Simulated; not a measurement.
Runs of the program on ZrSiS. Symmetry: P4/nmm, No. 129, tetragonal system. Conventional cell: a = 3.544 Å, b = 3.544 Å, c = 8.055 Å, α = 90.00°, β = 90.00°, γ = 90.00°. Around Zr (site symmetry 4mm) lie 5 S at 2.65 to 2.82 Å and 4 Si at 2.82 Å. S (site symmetry 4mm) has 5 Zr at 2.65 to 2.82 Å as nearest neighbours. Si (site symmetry -4m2) is surrounded by 4 Si at 2.51 Å and 4 Zr at 2.82 Å.

| task | level | spin | cell | k mesh | smearing | points for each segment of the path | gap on the mesh (eV) | pressure (GPa) | relaxed volume (Å³/atom) | largest force (eV/Å) |
| --- | --- | --- | --- | --- | --- | --- | --- | --- | --- | --- |
| relaxation of cell and atoms | LDA | off | relaxed | 8 × 8 × 4 | fermi-dirac 0.05 eV | - | none | 0.0 | 16.26 | - |
| band structure | LDA | off | as given | 8 × 8 × 4 | fermi-dirac 0.05 eV | 14 | none | -5.0 | - | 0.24 |
| single point | PBE | off | as given | 8 × 8 × 4 | gaussian 0.011 eV | - | none | 1.9 | - | (b) |
| relaxation of cell and atoms | PBE | off | relaxed | 8 × 8 × 4 | fermi-dirac 0.05 eV | - | - | 0.0 | 17.13 | - |
| band structure | PBE | off | as given | 8 × 8 × 4 | fermi-dirac 0.05 eV | 14 | none | 1.9 | - | 0.32 |
| band structure | PBE | SOC, no magnetisation | as given | 6 × 6 × 3 | fermi-dirac 0.05 eV | 14 | - | (a) | - | 0.32 |

Alike in all rows: potentials or basis built-in PAW; cutoff (eV) 420.

Q: Fill in the values left out.

A: (a) 2.0; (b) 0.34.

Caveats: the plane-wave basis is chosen anew once the cell has moved, so the energies of steps on either side of that aren't comparable (some runs); the PAW data sets come from PBE, with cores solved anew for the run's functional, which leaves a small shift of forces and pressure (some runs).

A k mesh can miss the band edges, and rows without SOC leave out spin-orbit coupling on Zr.

A gap of «none» marks a metal or a gap under the smearing width.

Wall time of the runs with 6 atoms in the input: PBE single point, 2.4 s; LDA band structure, 4.7 s; PBE band structure, 5 s; PBE cell relaxation, 11 s; LDA cell relaxation, 12 s; PBE band structure with spin-orbit coupling, 56 s. They ran on 2 threads of Intel Xeon 6975P-C (Granite Rapids). Launch command: `dft run input.yaml --threads 2 --pin off --max-ram 5632MiB --backend cpu --events-out ev --progress --plain --runs-dir out`. The times give a sense of scale, and aren't a controlled comparison. The hosts were shared, so the times are rough. The program was a development build.
